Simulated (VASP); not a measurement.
# MgO: how does this run end? (ion-clamped dielectric tensor)

MgO, Fm-3m (no. 225), 2 atoms in the cell. PBE, ion-clamped dielectric tensor and Born charges; PAW potentials Mg, O (PBE set).

INCAR:
```
SYSTEM = MgO
PREC     = Accurate       ! precision mode
ENCUT    = 520            ! plane-wave cutoff, eV
EDIFF    = 1E-8           ! SCF threshold, eV
ISMEAR   = 0              ! smearing method
SIGMA    = 0.02           ! smearing width, eV
LREAL    = .False.        ! projectors in reciprocal space
LASPH    = .True.         ! aspherical terms in the spheres
ALGO     = Normal         ! electronic algorithm
NELM     = 120            ! most SCF steps
LWAVE    = .False.        ! write WAVECAR
LCHARG   = .False.        ! write CHGCAR
GGA      = PE             ! functional
LEPSILON = .True.         ! dielectric tensor by DFPT
KPAR     = 1             
```

KPOINTS:
```
Automatic mesh
0
Gamma
  1 1 1
  0 0 0
```

POSCAR:
```
MgO
1.0
    0.0000000000      2.1224049086      2.1224049086
    2.1224049086      0.0000000000      2.1224049086
    2.1224049086      2.1224049086      0.0000000000
Mg O
1 1
Direct
    0.0000000000      0.0000000000      0.0000000000
    0.5000000000      0.5000000000      0.5000000000
```

Commands:
```
cat potpaw_PBE.64/Mg/POTCAR potpaw_PBE.64/O/POTCAR > POTCAR
mpirun -np 2 vasp_std > vasp.out
```

## Answer

The run ends normally, but its results are wrong: ion-clamped dielectric constant, mean 46.42 in place of 3.162; Born charges off by up to 5.590 e.

Cause: one k point for a small cell. A small cell has a large Brillouin zone, which one k point can't stand for.

What mends it: k mesh: 1 × 1 × 1 becomes 10 × 10 × 10.

The working inputs serve as the yardstick here. Their own meshes and cutoffs needn't be converged.

Run times: 3 timed runs behind this (inputs of 2 atoms) took 8.7 s to 9.3 min of wall time each, on 2 MPI ranks of AMD EPYC 9R45 (Zen 5). For example: PBE relaxation, 9.3 min. The hosts were shared with other jobs, which can slow a run.
